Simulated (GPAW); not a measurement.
The system is InP.

```xyz
2
Lattice="0.0000 2.9305 2.9305 2.9305 0.0000 2.9305 2.9305 2.9305 0.0000" Properties=species:S:1:pos:R:3 pbc="T T T"
In    0.0000    0.0000    0.0000
P     4.3957    4.3957    4.3957
```

| Property | Result |
| --- | --- |
| Program | GPAW 26.7.0 |
| Task | relaxation of cell and atoms |
| Functional | BLYP |
| Potentials or basis | PAW data sets generated in the run's folder for this functional |
| Cutoff | 600 eV |
| Basis | pw |
| k mesh | 8 × 8 × 8 |
| Occupations | fermi-dirac, width 0.05 eV |
| Spin | no spin polarisation |

At the start: pressure 6.4 GPa; volume 25.17 Å³/atom.

Task: How do energy, volume and symmetry change on relaxing?

Result: Over 4 steps the energy falls by 49.3 meV/atom and the volume is 27.83 Å³/atom (+10.6 %); space group F-43m (No. 216, to 0.05 Å).

Step by step:
| step | energy change (eV) | largest force (eV/Å) | pressure (GPa) | volume (Å³) |
| --- | --- | --- | --- | --- |
| 1 | 0.0000 | 0.0000 | 6.41 | 50.33 |
| 2 | -0.0385 | 0.0000 | 4.79 | 51.43 |
| 3 | -0.0975 | 0.0000 | 0.54 | 55.13 |
| 4 | -0.0986 | 0.0000 | 0.06 | 55.65 |

Final structure:
```
CELL_PARAMETERS angstrom
0.00000 3.03034 3.03034
3.03034 0.00000 3.03034
3.03034 3.03034 0.00000
ATOMIC_POSITIONS crystal
In 0.00000 0.00000 0.00000
P 0.75000 0.75000 0.75000
```

Caveat: the real-space grid changes only in steps as the cell moves; the volume moved by +11 % from the deposited cell, more than functionals usually miss.

The BLYP cell relaxation behind this (2 atoms in its input) needed 60 s of wall time on one thread of Arm Neoverse V1. The host was shared with other jobs.
